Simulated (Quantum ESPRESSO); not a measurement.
# LiHg (Pm-3m) in Quantum ESPRESSO: reference runs

How does LiHg come out in PBE? The cell is run as given and disturbed, and energy against volume gives the equilibrium volume and stiffness.

Program: Quantum ESPRESSO 7.5. These are calculated values, not measurements. Logs are shortened: lines on timing, memory, paths and dates and some standing lists are left out, and cuts for length are marked.

### Step 1. Starting point

The structure is cubic, space group Pm-3m (No. 221). The conventional cell has a = 3.287 Å, b = 3.287 Å, c = 3.287 Å, α = 90.00°, β = 90.00°, γ = 90.00°. Hg (site symmetry m-3m) is surrounded by 8 Li at 2.85 Å. Li (site symmetry m-3m) is surrounded by 8 Hg at 2.85 Å.

### Step 2. Single point, PBE

File pw.in:

```
&CONTROL
  calculation = 'scf'
  prefix = 'pwscf'
  outdir = './tmp'
  pseudo_dir = './pseudo'
  tprnfor = .true.
  tstress = .true.
  disk_io = 'nowf'
/
&SYSTEM
  ibrav = 0
  nat = 2
  ntyp = 2
  ecutwfc = 60
  ecutrho = 440
  nbnd = 18
  occupations = 'smearing'
  smearing = 'fd'
  degauss = 0.00367493
/
&ELECTRONS
  conv_thr = 4d-10
  electron_maxstep = 120
  mixing_beta = 0.5
/
ATOMIC_SPECIES
Hg   200.5920 Hg_ONCV_PBE-1.0.oncvpsp.upf
Li     6.9400 li_pbe_v1.4.uspp.F.UPF
CELL_PARAMETERS angstrom
   3.2870000000    0.0000000000    0.0000000000
   0.0000000000    3.2870000000    0.0000000000
   0.0000000000    0.0000000000    3.2870000000
ATOMIC_POSITIONS crystal
Hg     0.5000000000    0.5000000000    0.5000000000
Li     0.0000000000    0.0000000000    0.0000000000
K_POINTS automatic
8 8 8 0 0 0
```

Potentials or basis: SSSP 1.3 efficiency PBE.

Launch:

```console
$ OMP_NUM_THREADS=1 pw.x -in pw.in > pw.out
```

pw.out:

```text
This program is part of the open-source Quantum ESPRESSO suite
     for quantum simulation of materials; please cite
[... 9 lines left out ...]
     --------------------
     sticks:   dense  smooth     PW     G-vecs:    dense   smooth      PW
     Sum        1353     749    225                37529    15155    2553

     Using Slab Decomposition

     bravais-lattice index     =            0
     lattice parameter (alat)  =       6.2115  a.u.
     unit-cell volume          =     239.6601 (a.u.)^3
     number of atoms/cell      =            2
     number of atomic types    =            2
     number of electrons       =        23.00
     number of Kohn-Sham states=           18
     kinetic-energy cutoff     =      60.0000  Ry
     charge density cutoff     =     440.0000  Ry
     scf convergence threshold =      4.0E-10
     mixing beta               =       0.5000
     number of iterations used =            8  plain     mixing
     Exchange-correlation=  SLA  PW   PBX  PBC
                           (   1   4   3   4   0   0   0)

     celldm(1)=   6.211530  celldm(2)=   0.000000  celldm(3)=   0.000000
     celldm(4)=   0.000000  celldm(5)=   0.000000  celldm(6)=   0.000000

     crystal axes: (cart. coord. in units of alat)
               a(1) = (   1.000000   0.000000   0.000000 )
               a(2) = (   0.000000   1.000000   0.000000 )
               a(3) = (   0.000000   0.000000   1.000000 )

     reciprocal axes: (cart. coord. in units 2 pi/alat)
               b(1) = (  1.000000  0.000000  0.000000 )
               b(2) = (  0.000000  1.000000  0.000000 )
               b(3) = (  0.000000  0.000000  1.000000 )

     PseudoPot. # 1 for Hg read from file:
     Hg_ONCV_PBE-1.0.oncvpsp.upf
     Pseudo is Norm-conserving, Zval = 20.0
     Generated using ONCVPSP code by D. R. Hamann
     Using radial grid of 1262 points,  8 beta functions with:
                l(1) =   0
                l(2) =   0
                l(3) =   1
                l(4) =   1
                l(5) =   2
                l(6) =   2
                l(7) =   3
                l(8) =   3

     PseudoPot. # 2 for Li read from file:
     li_pbe_v1.4.uspp.F.UPF
     Pseudo is Ultrasoft, Zval =  3.0
     Generated by new atomic code, or converted to UPF format
     Using radial grid of  751 points,  5 beta functions with:
                l(1) =   0
                l(2) =   0
                l(3) =   0
                l(4) =   1
                l(5) =   1
     Q(r) pseudized with 10 coefficients,  rinner =    1.150   1.150   1.150

     atomic species   valence    mass     pseudopotential
     Hg               20.00   200.59200     Hg( 1.00)
     Li                3.00     6.94000     Li( 1.00)

     48 Sym. Ops., with inversion, found

   Cartesian axes

     site n.     atom                  positions (alat units)
         1        Hg     tau(   1) = (   0.5000000   0.5000000   0.5000000  )
         2        Li     tau(   2) = (   0.0000000   0.0000000   0.0000000  )

     number of k points=    35  Fermi-Dirac smearing, width (Ry)=  0.0037
                       cart. coord. in units 2pi/alat
        k(    1) = (   0.0000000   0.0000000   0.0000000), wk =   0.0039062
        k(    2) = (   0.0000000   0.0000000   0.1250000), wk =   0.0234375
        k(    3) = (   0.0000000   0.0000000   0.2500000), wk =   0.0234375
        k(    4) = (   0.0000000   0.0000000   0.3750000), wk =   0.0234375
        k(    5) = (   0.0000000   0.0000000  -0.5000000), wk =   0.0117188
        k(    6) = (   0.0000000   0.1250000   0.1250000), wk =   0.0468750
[... 27 lines left out ...]
        k(   34) = (   0.3750000  -0.5000000  -0.5000000), wk =   0.0234375
        k(   35) = (  -0.5000000  -0.5000000  -0.5000000), wk =   0.0039062

     Dense  grid:    37529 G-vectors     FFT dimensions: (  45,  45,  45)

     Smooth grid:    15155 G-vectors     FFT dimensions: (  32,  32,  32)

     Initial potential from superposition of free atoms

     starting charge      22.5492, renormalised to      23.0000
     Starting wfcs are   15 randomized atomic wfcs +    3 random wfcs

     Self-consistent Calculation

     iteration #  1     ecut=    60.00 Ry     beta= 0.50
     Davidson diagonalization with overlap
     ethr =  1.00E-02,  avg # of iterations =  5.5

     total energy              =    -324.45121618 Ry
     estimated scf accuracy    <       0.63290008 Ry

     iteration #  2     ecut=    60.00 Ry     beta= 0.50
     Davidson diagonalization with overlap
     ethr =  2.75E-03,  avg # of iterations =  2.2

     total energy              =    -324.65822378 Ry
     estimated scf accuracy    <       0.06075873 Ry

     iteration #  3     ecut=    60.00 Ry     beta= 0.50
     Davidson diagonalization with overlap
     ethr =  2.64E-04,  avg # of iterations =  2.8
[... 57 lines left out ...]
     total energy              =    -324.66818113 Ry
     estimated scf accuracy    <          6.6E-09 Ry

     iteration # 12     ecut=    60.00 Ry     beta= 0.50
     Davidson diagonalization with overlap
     ethr =  2.87E-11,  avg # of iterations =  2.0

     total energy              =    -324.66818113 Ry
     estimated scf accuracy    <          2.7E-09 Ry

     iteration # 13     ecut=    60.00 Ry     beta= 0.50
     Davidson diagonalization with overlap
     ethr =  1.16E-11,  avg # of iterations =  2.0

     End of self-consistent calculation

          k = 0.0000 0.0000 0.0000 (  1863 PWs)   bands (ev):

  -104.2898 -52.5928 -52.5928 -52.5928 -35.1197   2.9873   3.2919   3.2919
     4.4793   4.4793   4.4793  16.3761  16.3761  16.3761  21.4949  21.4949
    22.5010  29.5051

          k = 0.0000 0.0000 0.1250 (  1879 PWs)   bands (ev):

  -104.2898 -52.5948 -52.5926 -52.5926 -35.1192   3.1374   3.3097   3.4566
     4.4117   4.4117   4.4852  14.9619  16.7037  16.7037  21.4551  22.0732
    23.4034  27.9960

          k = 0.0000 0.0000 0.2500 (  1891 PWs)   bands (ev):

  -104.2897 -52.5997 -52.5923 -52.5923 -35.1180   3.2575   3.3533   4.2432
     4.2546   4.2546   4.4996  12.5249  17.6359  17.6359  21.3484  21.9953
    25.2671  25.5122
[... 55 lines left out ...]
          k = 0.0000 0.3750 0.3750 (  1887 PWs)   bands (ev):

  -104.2894 -52.6037 -52.6037 -52.5911 -35.1145   3.5231   3.5308   4.1697
     4.1864   4.5721   7.0360  10.9161  12.4686  17.3869  20.9305  23.2598
    23.5133  23.8497

          k = 0.0000 0.3750-0.5000 (  1884 PWs)   bands (ev):

  -104.2894 -52.6057 -52.6035 -52.5910 -35.1141   3.4455   3.5535   4.1236
     4.1906   4.7166   8.0321   9.9485  12.1808  16.9349  21.3834  23.3640
    23.4460  23.4540

          k = 0.0000-0.5000-0.5000 (  1924 PWs)   bands (ev):

  -104.2893 -52.6056 -52.6056 -52.5908 -35.1138   3.3590   3.5809   4.1371
     4.1371   4.9238   9.4089  10.1632  10.1632  16.5834  21.3989  23.2963
    23.2963  24.4371

          k = 0.1250 0.1250 0.1250 (  1881 PWs)   bands (ev):

  -104.2897 -52.5945 -52.5945 -52.5945 -35.1183   3.4771   3.4771   3.6008
     4.3548   4.3548   4.3554  15.2505  15.2505  16.0733  23.0824  23.3397
    23.3397  25.8513

          k = 0.1250 0.1250 0.2500 (  1894 PWs)   bands (ev):

  -104.2896 -52.5994 -52.5942 -52.5941 -35.1172   3.5199   3.5722   4.0789
     4.1834   4.3621   4.5555  12.9307  16.0992  16.5633  22.3331  22.7036
    24.3026  24.8805

          k = 0.1250 0.1250 0.3750 (  1874 PWs)   bands (ev):
[... 29 lines left out ...]
          k = 0.1250 0.3750 0.3750 (  1885 PWs)   bands (ev):

  -104.2894 -52.6036 -52.6035 -52.5931 -35.1141   3.5342   3.7088   4.0564
     4.0627   4.5922   7.2441  11.2555  12.6992  17.2905  19.6047  21.7681
    22.4145  24.3757

          k = 0.1250 0.3750-0.5000 (  1874 PWs)   bands (ev):

  -104.2893 -52.6056 -52.6034 -52.5930 -35.1137   3.4525   3.7379   3.9980
     4.0709   4.7330   8.2301  10.2764  12.4745  16.9042  20.5697  20.7483
    22.5452  23.7993

          k = 0.1250-0.5000-0.5000 (  1868 PWs)   bands (ev):

  -104.2893 -52.6054 -52.6054 -52.5929 -35.1133   3.3654   3.7687   4.0101
     4.0101   4.9275   9.5553  10.5203  10.5203  16.5558  21.0202  21.9433
    21.9433  22.1864

          k = 0.2500 0.2500 0.2500 (  1875 PWs)   bands (ev):

  -104.2895 -52.5987 -52.5987 -52.5987 -35.1151   3.8896   3.9085   3.9085
     4.0888   4.0888   5.6863  13.9119  13.9119  15.3163  21.3062  21.3062
    21.3571  26.4594

          k = 0.2500 0.2500 0.3750 (  1872 PWs)   bands (ev):

  -104.2894 -52.6036 -52.5984 -52.5983 -35.1141   3.7487   3.7840   3.9542
     4.0584   4.3241   6.8153  11.7570  15.2234  15.5717  19.0447  20.1103
    21.9192  24.7991

          k = 0.2500 0.2500-0.5000 (  1882 PWs)   bands (ev):

  -104.2893 -52.6056 -52.5982 -52.5982 -35.1137   3.6860   3.7202   3.9631
     4.0616   4.4119   7.7781  10.3886  15.7940  16.5196  17.4371  19.6454
    22.4253  23.8518

          k = 0.2500 0.3750 0.3750 (  1883 PWs)   bands (ev):

  -104.2893 -52.6032 -52.6032 -52.5980 -35.1131   3.5520   3.7802   3.8050
     4.1922   4.6221   7.8637  12.1810  13.3026  16.2724  18.0175  20.0885
    20.4189  22.7945

          k = 0.2500 0.3750-0.5000 (  1872 PWs)   bands (ev):

  -104.2893 -52.6052 -52.6030 -52.5978 -35.1127   3.4695   3.7264   3.8014
     4.2139   4.7637   8.8331  11.1278  13.3145  16.8163  17.4377  19.4594
    21.0382  21.4047

          k = 0.2500-0.5000-0.5000 (  1876 PWs)   bands (ev):

  -104.2892 -52.6050 -52.6050 -52.5977 -35.1123   3.3806   3.7354   3.7354
     4.2415   4.9362  10.0557  11.4743  11.4743  16.4895  18.7518  19.6752
    19.6752  20.2882

          k = 0.3750 0.3750 0.3750 (  1863 PWs)   bands (ev):

  -104.2892 -52.6028 -52.6028 -52.6028 -35.1121   3.5553   3.5807   3.5807
     4.6436   4.6436   8.9353  13.4817  13.4817  14.4945  17.9160  17.9160
    19.4800  20.8653

          k = 0.3750 0.3750-0.5000 (  1876 PWs)   bands (ev):

  -104.2892 -52.6048 -52.6027 -52.6027 -35.1117   3.4800   3.4946   3.5800
     4.6514   4.8254   9.9202  12.1799  14.4653  14.6814  16.6431  18.1182
    18.9976  20.0299

          k = 0.3750-0.5000-0.5000 (  1868 PWs)   bands (ev):

  -104.2891 -52.6047 -52.6047 -52.6025 -35.1113   3.3960   3.4945   3.4945
     4.7383   4.9450  11.0720  12.7643  12.7643  15.6400  16.4237  17.5593
    17.5593  19.7085

          k =-0.5000-0.5000-0.5000 (  1856 PWs)   bands (ev):

  -104.2891 -52.6045 -52.6045 -52.6045 -35.1108   3.4024   3.4024   3.4024
     4.9487   4.9487  12.3054  13.6519  13.6519  13.6519  16.3967  16.3967
    16.3967  19.4975

     the Fermi energy is    11.1071 ev

!    total energy              =    -324.66818113 Ry
     estimated scf accuracy    <          8.9E-13 Ry
     smearing contrib. (-TS)   =      -0.00083848 Ry
     internal energy E=F+TS    =    -324.66734266 Ry

     The total energy is F=E-TS. E is the sum of the following terms:
     one-electron contribution =    -184.12997011 Ry
     hartree contribution      =      92.68287183 Ry
     xc contribution           =     -30.90502868 Ry
     ewald contribution        =    -202.31521569 Ry

     convergence has been achieved in  13 iterations

     Forces acting on atoms (cartesian axes, Ry/au):

     atom    1 type  1   force =     0.00000000    0.00000000    0.00000000
     atom    2 type  2   force =     0.00000000    0.00000000    0.00000000

     Total force =     0.000000     Total SCF correction =     0.000000

     Computing stress (Cartesian axis) and pressure

          total   stress  (Ry/bohr**3)                   (kbar)     P=       18.34
   0.00012468   0.00000000   0.00000000           18.34        0.00        0.00
   0.00000000   0.00012468   0.00000000            0.00       18.34        0.00
   0.00000000   0.00000000   0.00012468            0.00        0.00       18.34

=------------------------------------------------------------------------------=
   JOB DONE.
=------------------------------------------------------------------------------=
```

Wall time 18 s (1 thread of Arm Neoverse V1, shared host); peak memory 0.12 GiB.

Results:

```
Free energy            : -4417.3356 eV
Pressure               : 1.8 GPa
Band gap on the k mesh : none (metal or under the smearing width)
```

### Step 3. Single point, PBE (atoms moved at random, drawn with an rms of 0.05 Å)

Changes to pw.in since step 2:

```diff
@@ -33,4 +33,4 @@
 ATOMIC_POSITIONS crystal
-Hg     0.5000000000    0.5000000000    0.5000000000
-Li     0.0000000000    0.0000000000    0.0000000000
+Hg     0.5099550000    0.5079280000    0.5146540000
+Li    -0.0155420000   -0.0014460000   -0.0156690000
 K_POINTS automatic
```

Potentials or basis: SSSP 1.3 efficiency PBE.

Launch:

```console
$ OMP_NUM_THREADS=1 pw.x -in pw.in > pw.out
```

It took 2.2 min on 1 thread of Arm Neoverse V1, shared host; peak memory 0.23 GiB.

It converged, with:

```
Free energy            : -4417.3199 eV
Pressure               : 2.1 GPa
Largest force          : 0.238 eV/Å
Band gap on the k mesh : none (metal or under the smearing width)
```

Forces in eV/Å, atoms in the order of the input:
```
Hg  -0.150 -0.056 -0.176
Li   0.150  0.056  0.176
```

Stress tensor (GPa, compression positive):
```
2.06 0.07 0.23
0.07 2.14 0.09
0.23 0.09 2.03
```

Levels at points of the mesh, in eV from the Fermi level:
```csv
k point,band 8,band 9,band 10,band 11,band 12,band 13,band 14,band 15,band 16,band 17
"(0.00, 0.00, 0.00)",-7.82,-6.64,-6.63,-6.63,5.27,5.29,5.30,10.34,10.37,11.34
"(0.00, 0.00, -0.50)",-7.07,-7.06,-6.59,-4.49,-2.37,9.30,9.33,9.90,10.29,10.47
"(0.00, -0.50, -0.50)",-6.98,-6.97,-6.19,-1.72,-0.94,-0.91,5.45,10.32,12.21,12.23
"(-0.50, -0.50, -0.50)",-7.71,-6.16,-6.16,1.19,2.50,2.51,2.54,5.29,5.32,5.35
"(-0.50, 0.00, 0.00)",-7.07,-7.06,-6.59,-4.50,-2.37,9.32,9.36,9.84,10.26,10.49
"(0.00, -0.50, 0.00)",-7.07,-7.06,-6.59,-4.50,-2.37,9.36,9.44,9.73,10.13,10.56
"(-0.50, 0.00, 0.50)",-6.98,-6.97,-6.19,-1.73,-0.94,-0.89,5.44,10.31,12.19,12.24
"(-0.50, 0.50, 0.00)",-6.98,-6.97,-6.19,-1.72,-0.94,-0.92,5.46,10.33,12.21,12.23
```

Spin-orbit coupling is left out, which matters for the levels of Hg.

### Step 4. Single point, PBE, 16.69 Å³/atom

Changes to pw.in since step 3:

```diff
@@ -29,8 +29,8 @@
 CELL_PARAMETERS angstrom
-   3.2870000000    0.0000000000    0.0000000000
-   0.0000000000    3.2870000000    0.0000000000
-   0.0000000000    0.0000000000    3.2870000000
+   3.2198995393    0.0000000000    0.0000000000
+   0.0000000000    3.2198995393    0.0000000000
+   0.0000000000    0.0000000000    3.2198995393
 ATOMIC_POSITIONS crystal
-Hg     0.5099550000    0.5079280000    0.5146540000
-Li    -0.0155420000   -0.0014460000   -0.0156690000
+Hg     0.5000000000    0.5000000000    0.5000000000
+Li     0.0000000000    0.0000000000    0.0000000000
 K_POINTS automatic
```

Launch:

```console
$ OMP_NUM_THREADS=1 pw.x -in pw.in > pw.out
```

Run time: 23 s. Hardware: 1 thread of Arm Neoverse V1, shared host; peak memory 0.11 GiB.

Results (log left out):

```yaml
Free_energy: -4417.2940 eV
Pressure: 4.5 GPa
Band_gap_on_the_k_mesh: none (metal or under the smearing width)
```

### Step 5. Single point, PBE, 17.05 Å³/atom

Changes to pw.in since step 4:

```diff
@@ -29,5 +29,5 @@
 CELL_PARAMETERS angstrom
-   3.2198995393    0.0000000000    0.0000000000
-   0.0000000000    3.2198995393    0.0000000000
-   0.0000000000    0.0000000000    3.2198995393
+   3.2425756353    0.0000000000    0.0000000000
+   0.0000000000    3.2425756353    0.0000000000
+   0.0000000000    0.0000000000    3.2425756353
 ATOMIC_POSITIONS crystal
```

Launch:

```console
$ OMP_NUM_THREADS=1 pw.x -in pw.in > pw.out
```

Run time: 18 s. Hardware: 1 thread of Arm Neoverse V1, shared host; peak memory 0.11 GiB.

Results (log left out):

| Item | Value |
| --- | --- |
| Free energy | -4417.3120 eV |
| Pressure | 3.5 GPa |
| Band gap on the k mesh | none (metal or under the smearing width) |

### Step 6. Single point, PBE, 17.40 Å³/atom

Changes to pw.in since step 5:

```diff
@@ -29,5 +29,5 @@
 CELL_PARAMETERS angstrom
-   3.2425756353    0.0000000000    0.0000000000
-   0.0000000000    3.2425756353    0.0000000000
-   0.0000000000    0.0000000000    3.2425756353
+   3.2649389326    0.0000000000    0.0000000000
+   0.0000000000    3.2649389326    0.0000000000
+   0.0000000000    0.0000000000    3.2649389326
 ATOMIC_POSITIONS crystal
```

Potentials or basis: SSSP 1.3 efficiency PBE.

Launch:

```console
$ OMP_NUM_THREADS=1 pw.x -in pw.in > pw.out
```

Run time: 17 s. Hardware: 1 thread of Arm Neoverse V1, shared host; peak memory 0.11 GiB.

Results (log left out):

- Free energy: -4417.3256 eV
- Pressure: 2.6 GPa
- Band gap on the k mesh: none (metal or under the smearing width)

(Part 1 of 2 ends here.)
